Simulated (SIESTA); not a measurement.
# NbW in SIESTA: a run that goes wrong, beside a sound one

Two runs on NbW: the first has a flaw, the second is sound.

All numbers are computed with SIESTA 5.4.2; they aren't measurements. Logs are shortened: lines on timing, memory, paths and dates and some standing lists are left out, and cuts for length are marked.

### 1 The slab as given

The cell holds a slab with vacuum, 6 atoms: a = 2.790 Å, b = 2.790 Å, c = 26.496 Å, α = 90.00°, β = 90.00°, γ = 109.14°.

### 2 A run with an altered input

File run.py:

```python
from ase.io import read
from ase.calculators.siesta import Siesta
from ase.units import Ry, GPa

atoms = read("POSCAR")

fdf = {
    'SCFMustConverge': False,
    'OccupationFunction': 'FD',
    'ElectronicTemperature': '0.05 eV',
    'Slab.DipoleCorrection': 'vacuum',
    'MaxSCFIterations': '80',
    'SCF.Mixer.Method': 'Pulay',
    'SCF.Mixer.Weight': '0.25',
    'SCF.Mixer.History': '8',
    'SCF.DM.Tolerance': '5.0e-05',
    'SCF.H.Tolerance': '1.0e-03 eV',
    'WriteForces': 'true',
    'Charge.Mulliken': 'end',
    'PAO.Basis': ['W.1 5', 'n=5 0 2', '  3.045 0.000', 'n=6 0 2', '  7.641 0.000', 'n=5 1 2', '  3.655 0.000', 'n=6 1 1', '  7.641', 'n=5 2 2', '  6.655 0.000', 'Nb.2 5', 'n=4 0 2', '  3.366 0.000', 'n=5 0 2', '  9.205 0.000', 'n=4 1 2', '  3.905 0.000', 'n=5 1 1', '  9.205', 'n=4 2 2', '  7.356 0.000'],
    'SolutionMethod': 'OrderN',
}
calc = Siesta(
    label="NbW",
    command="siesta < PREFIX.fdf > PREFIX.out",
    pseudo_path="pseudos",
    pseudo_qualifier="",
    xc=('GGA', 'PBE'),
    basis_set="DZP",
    mesh_cutoff=800 * Ry,
    energy_shift=0.003 * Ry,
    kpts=[10, 10, 1],
    spin="non-polarized",
    fdf_arguments=fdf,
)
atoms.calc = calc

print(f"energy = {atoms.get_potential_energy():.6f} eV")
free = atoms.get_potential_energy(force_consistent=True)
print(f"free energy = {free:.6f} eV")
print("forces (eV/A):")
print(atoms.get_forces(apply_constraint=False).round(6))
print("stress (GPa, Voigt order, tension positive):", (atoms.get_stress() / GPa).round(4))
```

File POSCAR:

```
NbW
1.0
    2.7902430850      0.0000000000      0.0000000000
   -0.9150821768      2.6359212969      0.0000000000
    0.0000000000      0.0000000000     26.4962366595
W Nb W Nb W Nb
1 1 1 1 1 1
Direct
    0.5000000000      0.5000000000      0.2830590659
    0.0000000000      0.0000000000      0.3698354396
    0.5000000000      0.5000000000      0.4566118132
    0.0000000000      0.0000000000      0.5433881868
    0.5000000000      0.5000000000      0.6301645604
    0.0000000000      0.0000000000      0.7169409341
```

Potentials or basis: PseudoDojo 0.4 standard (PBE files), DZP (energy shift 0.003 Ry; two zetas on semicore shells).

Command:

```console
python run.py
```

What it wrote:

```text
Cannot do O(N) with k-points.
Stopping Program from Node:    0

Program received signal SIGABRT: Process abort signal.

Backtrace for this error:
#0  0x42a5b646f957 in ???
#1  0x42a5c1aa4cac in __pthread_kill_implementation
#2  0x42a5c1a4bfb7 in raise
#3  0x42a5c1a35d37 in abort
#4  0x42a5b6539c9f in ???
#5  0x42a5b64a5d3b in _dl_audit_pltexit
#6  0x42a5b64a06bb in dfs_traversal.part.0
#7  0x42a5c1a36573 in __libc_start_call_main
#8  0x42a5c1a36657 in __libc_start_main_impl
#9  0x42a5b64a07af in _dl_sort_maps
#10  0xffffffffffffffff in ???
Aborted
Traceback (most recent call last):
ase.calculators.calculator.CalculationFailed: Calculator "siesta" failed with command "siesta < NbW.fdf > NbW.out" failed in <dir> with error code 134
```

NbW.fdf:

```text
SystemName	NbW
SystemLabel	NbW

Charge.Mulliken	end
ElectronicTemperature	0.05 eV
MaxSCFIterations	80
OccupationFunction	FD
%block PAO.Basis
W.1 5
n=5 0 2
  3.045 0.000
n=6 0 2
  7.641 0.000
n=5 1 2
  3.655 0.000
n=6 1 1
  7.641
n=5 2 2
  6.655 0.000
Nb.2 5
n=4 0 2
  3.366 0.000
n=5 0 2
  9.205 0.000
n=4 1 2
  3.905 0.000
n=5 1 1
  9.205
n=4 2 2
  7.356 0.000
%endblock PAO.Basis
SCF.DM.Tolerance	5.0e-05
SCF.H.Tolerance	1.0e-03 eV
SCF.Mixer.History	8
SCF.Mixer.Method	Pulay
SCF.Mixer.Weight	0.25
SCFMustConverge	False
Slab.DipoleCorrection	vacuum
SolutionMethod	OrderN
WriteForces	true

Spin	non-polarized
XC.functional	GGA
XC.authors	PBE

MeshCutoff	10884.554409746897	eV
PAO.EnergyShift	0.040817079036550866	eV

NumberOfSpecies	2
NumberOfAtoms	6
%block ChemicalSpecieslabel
    1 74 W.1 W.1.psml
    2 41 Nb.2 Nb.2.psml
%endblock ChemicalSpecieslabel

%block PAO.BasisSizes
    W.1	DZP
    Nb.2	DZP
%endblock PAO.BasisSizes

LatticeConstant	1.0 Ang
%block LatticeVectors
    2.790243085 0.0 0.0
    -0.9150821768 2.6359212969 0.0
    0.0 0.0 26.4962366595
%endblock LatticeVectors
AtomicCoordinatesFormat	Ang
%block AtomicCoordinatesAndAtomicSpecies
    0.9375804541000001 1.31796064845 7.499999998703407 1
    0.0 0.0 9.799247332711817 2
    0.9375804541000001 1.31796064845 12.098494664070605 1
    0.0 0.0 14.397741995429394 2
    0.9375804541000001 1.31796064845 16.69698932678818 1
    0.0 0.0 18.996236660796594 2
%endblock AtomicCoordinatesAndAtomicSpecies
%block DM.InitSpin
%endblock DM.InitSpin

#KPoint grid
%block kgrid_Monkhorst_Pack
     10       0       0  0.0
     0       10       0  0.0
     0       0       1  0.0
%endblock kgrid_Monkhorst_Pack
```

NbW.out:

```text
Version         : 5.4.2

[... 6 lines left out ...]
 NOTE: Please see the manual for full details and compatibility measures.

reinit: Reading from standard input
reinit: Dumping input in INPUT_TMP.19919
************************** Dump of input data file ****************************
SystemName	NbW
SystemLabel	NbW
Charge.Mulliken	end
[... 711 lines left out ...]
DM filled with atomic data:

InitMesh: MESH = 48 x 48 x 480 = 1105920
InitMesh: Mesh cutoff (required, used) =   800.000   907.018 Ry

dipole: A dipole layer will be introduced in the vacuum
dipole: region to compensate the vacuum field
dipole: Dipole direction     0.000000     0.000000    -1.000000
dipole: Field tolerance [eV/Ang/e]     0.000100
dipole: Vacuum plane point automatically determined

Dipole moment in unit cell =       0.0000       0.0000      -0.0000 D
Electric field for dipole correction =    -0.000000    -0.000000     0.000000 eV/Ang/e
Cannot do O(N) with k-points.
Stopping Program from Node:    0
```

Run time: 37 s. Hardware: 1 thread of Arm Neoverse V1, shared host; peak memory 0.81 GiB.

The program refused the input. What is wrong with the input: order-N solver with k points (SolutionMethod = OrderN).

### 3 Single point, PBE

Changes to run.py since step 2:

```diff
@@ -11,3 +11,3 @@
     'Slab.DipoleCorrection': 'vacuum',
-    'MaxSCFIterations': '80',
+    'MaxSCFIterations': '120',
     'SCF.Mixer.Method': 'Pulay',
@@ -20,3 +20,2 @@
     'PAO.Basis': ['W.1 5', 'n=5 0 2', '  3.045 0.000', 'n=6 0 2', '  7.641 0.000', 'n=5 1 2', '  3.655 0.000', 'n=6 1 1', '  7.641', 'n=5 2 2', '  6.655 0.000', 'Nb.2 5', 'n=4 0 2', '  3.366 0.000', 'n=5 0 2', '  9.205 0.000', 'n=4 1 2', '  3.905 0.000', 'n=5 1 1', '  9.205', 'n=4 2 2', '  7.356 0.000'],
-    'SolutionMethod': 'OrderN',
 }
```

POSCAR is that of step 2.

Potentials or basis: PseudoDojo 0.4 standard (PBE files), DZP (energy shift 0.003 Ry; two zetas on semicore shells).

Command:

```console
python run.py
```

Run time: 5.8 min. Hardware: 1 thread of Arm Neoverse V1, shared host; peak memory 0.84 GiB.

The run converged. Its results:

```yaml
Free_energy: -11272.6216 eV
Largest_force: 0.430 eV/Å
Band_gap_on_the_k_mesh: none (metal or under the smearing width)
```

Forces in eV/Å, atoms in the order of the input:
```
W    0.000  0.000  0.260
Nb   0.000  0.000 -0.425
W    0.000  0.000  0.078
Nb   0.000  0.000 -0.121
W    0.000  0.000  0.430
Nb   0.000  0.000 -0.222
```

Stress tensor (GPa, compression positive):
```
-1.96 -0.30  0.00
-0.30 -2.17  0.00
 0.00  0.00 -0.04
```

Levels at points of the mesh, in eV from the Fermi level:
```csv
k point,band 37,band 38,band 39,band 40,band 41,band 42,band 43,band 44,band 45,band 46
"(0.00, 0.00, 0.00)",-0.67,-0.49,-0.33,-0.22,-0.15,0.10,0.65,0.72,1.42,1.79
"(0.50, 0.00, 0.00)",-0.68,-0.63,0.27,0.57,1.31,1.91,2.39,2.55,2.80,2.86
"(0.00, 0.50, 0.00)",-0.68,-0.63,0.27,0.57,1.31,1.91,2.39,2.55,2.80,2.86
"(0.50, 0.50, 0.00)",-0.28,-0.10,1.02,1.34,1.66,1.69,2.05,2.54,2.54,3.04
```

Caveat: short orbitals over semicore shells can move pressures by several GPa; the basis of atomic orbitals isn't converged, which shifts pressures, moduli and gaps. The run has no spin-orbit coupling, so splittings on W are missing.
